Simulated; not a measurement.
# What is wrong with this input? (MnPt$_{3}$)

Someone meant to compute MnPt$_{3}$ with PBEsol, plane waves and PAW and wrote this input.

```yaml
crystal:
  lattice:
    - [3.897, 0.0, 0.0]
    - [0.0, 3.897, 0.0]
    - [0.0, 0.0, 3.897]
  atoms:
    - { symbol: Mn, position: [-0.0150546957, 0.0528981867, 0.0023347945], spin: 4.11 }
    - { symbol: Pt, position: [0.004063909, 0.5455110522, 0.4623060051], spin: 0.16 }
    - { symbol: Pt, position: [0.4705727908, -0.0316193463, 0.4891202789], spin: 0.16 }
    - { symbol: Pt, position: [0.5821731839, 0.5389848489, -0.010682885], spin: 0.16 }
basis:
  ecutwfc: 420
kpoints:
  mp_grid: { grid: [6, 6, 6] }
hamiltonian:
  xc: pbesol
scf:
  occupations: { method: gaussian, width: 0.1 }
output:
  forces: true
  stress: true
  eigenvalues: true
  populations: true
magnetization:
  spin_polarized: true
relax:
  adjacent_minimum: "off"
  f_tol: 0.005
  max_steps: 2
  cell: { stress_tol: 0.05 }
```

Command:

```bash
dft run input.yaml --threads 1 --pin off --max-ram 2560MiB --backend cpu --events-out ev --progress --plain --runs-dir out
```

The program printed (HF is the Harris–Foulkes energy, dr2 the density residual in eV):

```text
spin=Collinear: Kerker preconditioning applied to the charge; magnetization (m = ρ↑ − ρ↓) channel mixes plain (no charge-response kernel on spin).
SCF iter   2: HF=-41021.139562 eV  Δρ=4.89e-2 (↑4.27e-2 ↓4.89e-2) dr2=8.03e0  dr2_m=1.68e-2  M=4.099 μB ∫|m|=4.203 μB
SCF iter   3: HF=-41020.149557 eV  Δρ=1.40e-2 (↑1.12e-2 ↓1.40e-2) dr2=7.49e-1  dr2_m=7.02e-3  M=4.007 μB ∫|m|=4.168 μB
SCF iter   4: HF=-41019.940521 eV  Δρ=1.24e-2 (↑1.24e-2 ↓7.65e-3) dr2=1.38e-1  dr2_m=6.13e-3  M=3.946 μB ∫|m|=4.126 μB
   ...
SCF 1 converged in 12 iterations: F = -41020.074542 eV  dr2 = 3.92e-8
relax step   1: F+E_penalty+E_count = -41020.07454222 eV  Δ(F+E_penalty+E_count) = +0.000e0 eV  max|allowed force component| = 4.289e0 eV/Å  Δτ_max = 0.0000 Å  P = +10.448 GPa  Ω = 59.182 Å³  (12 SCF iters, dr2 threshold 1.00e-7 eV, accepted)
Crystal: 4 atoms, lattice volume = 59.175 Å³
Initial density: handed on by an earlier stage of this run
Starting moments: Σ|m| = 4.59 μB on 4 of 4 sites; this step starts from the density that it was given
spin=Collinear: Kerker preconditioning applied to the charge; magnetization (m = ρ↑ − ρ↓) channel mixes plain (no charge-response kernel on spin).
SCF iter  11: HF=-41021.216277 eV  Δρ=2.24e-7 (↑2.24e-7 ↓1.82e-7) dr2=9.78e-11  dr2_m=7.19e-13  M=4.059 μB ∫|m|=4.262 μB
SCF iter  12: HF=-41021.216277 eV  Δρ=3.70e-8 (↑3.67e-8 ↓3.70e-8) dr2=2.31e-12  dr2_m=7.13e-14  M=4.059 μB ∫|m|=4.262 μB
SCF iter  13: F=-41021.216277 eV  HF=-41021.216277 eV  Δρ=3.07e-8 (↑3.07e-8 ↓2.66e-8) dr2=2.30e-12  dr2_m=1.87e-14  M=4.059 μB ∫|m|=4.262 μB
SCF 2 converged in 13 iterations: F = -41021.216277 eV  dr2 = 2.30e-12
relax step   2: F+E_penalty+E_count = -41021.21627716 eV  Δ(F+E_penalty+E_count) = -1.142e0 eV  max|allowed force component| = 1.544e0 eV/Å  Δτ_max = 0.1949 Å  P = -1.980 GPa  Ω = 59.175 Å³  energy of the carried Pulay correction = +3.104e-6 eV  (13 SCF iters, accepted)
Step failed. What follows is not a result of the run: it is the report of the last solve that finished, which converged after 13 SCF iterations.
Magnetization: 4.0589 μB (36.5295 up, 32.4705 down)
Absolute magnetization: 4.2644 μB (∫|ρ↑−ρ↓|, with the PAW one-centre terms)
Per-site moments (μB) at R_I (Å): [(3.6108, 1.0543), (0.1191, 1.0920), (0.1085, 1.0952), (0.1250, 1.0543)]
Free energy (F): -41021.216277 eV
E sigma→0 (E₀):  -41021.205676 eV
Entropy (-TS):   -0.021202 eV (-5.301 meV/atom)
Fermi energy:    21.389535 eV
--- Forces (eV/Å), atoms counted from 1 ---
  atom   1  Mn     0.67163795    -0.51249148    -0.33182967
  atom   2  Pt     0.11934896    -0.06319550     0.41086622
  atom   3  Pt     0.75256674     0.53947101    -0.10231476
  atom   4  Pt    -1.54355388     0.03621605     0.02327838
--- Stress (GPa, compression-positive) ---
       -1.537804      -0.559718       0.262791
       -0.559718      -1.266129       0.127654
        0.262791       0.127654      -3.336142
  P = ⅓ Tr σ = -2.0467 GPa (-20.467 kbar)
```

Task: What is the cause?
A. A charge on a gapped cell under fixed occupations
B. Too few SCF iterations allowed
C. A relaxation cut at too few steps
D. Two atoms' positions swapped
E. Starting moments far too small

Result: C. Forces or stress still stood over their tolerances at the last step allowed. The cure is more steps.

Mended input, as a difference:

```diff
 relax:
-  max_steps: 2
+  max_steps: 100
```

The mended run converges, with site moments (μB) Mn +3.69, Pt +0.12 (×3), a pressure of 0.00 GPa.

The mended run took 5.9 min on 1 thread of Intel(R) Xeon(R) Platinum 8124M CPU @ 3.00GHz (Skylake/Cascade Lake) (shared host), peak memory 0.69 GiB.